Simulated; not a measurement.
Here is a calculation.

The input input.yaml:

```yaml
crystal:
  lattice:
    - [0.0, 2.179, 2.179]
    - [2.179, 0.0, 2.179]
    - [2.179, 2.179, 0.0]
  atoms:
    - { symbol: Si, position: [0.0, 0.0, 0.0] }
    - { symbol: C, position: [0.75, 0.75, 0.75] }
kpoints:
  mp_grid: { grid: [10, 10, 10] }
scf:
  occupations: { method: gaussian, width: 0.018 }
hamiltonian:
  xc: pbe
  pseudopotentials: { kind: all_electron, lapw: { basis_error: 0.001 } }
output:
  forces: true
  stress: true
  eigenvalues: true
```

Potentials or basis: all-electron LAPW, scalar-relativistic.

The run is started by

```bash
$ dft run input.yaml --threads 1 --pin off --max-ram 3072MiB --backend cpu --events-out ev --progress --plain --runs-dir out
```

Question: Estimate the band gap on the k mesh.

Answer: 1.36 eV, indirect (least direct gap 4.55 eV).

Question: Predict the pressure.

Answer: 3.3 GPa.

**Experimental background.**

From “Insight into the structural, elastic and electronic properties of a new orthorhombic 6O-SiC polytype”, 2020, pmc:7200658, for a bulk crystal of SiC: band gap 2.4 eV (indirect).

A measured gap of SiC is 2.4 eV (indirect; quoted in “Insight into the structural, elastic and electronic properties of a new orthorhombic 6O-SiC polytype”, 2020, pmc:7200658); the calculated 1.36 eV misses it by -1.04 eV. The value is that of PBE on a finite k mesh, which can miss the band edges, without temperature or zero-point motion. Semilocal functionals fall short of measured gaps as a rule.

Run time: the PBE single point behind this (2 atoms in its input) took 15 s of wall time on one thread of Intel Xeon at 2.5 GHz (Skylake/Cascade Lake), with a peak memory of 0.27 GiB. The host was shared, so the time is rough. The program was a development build.
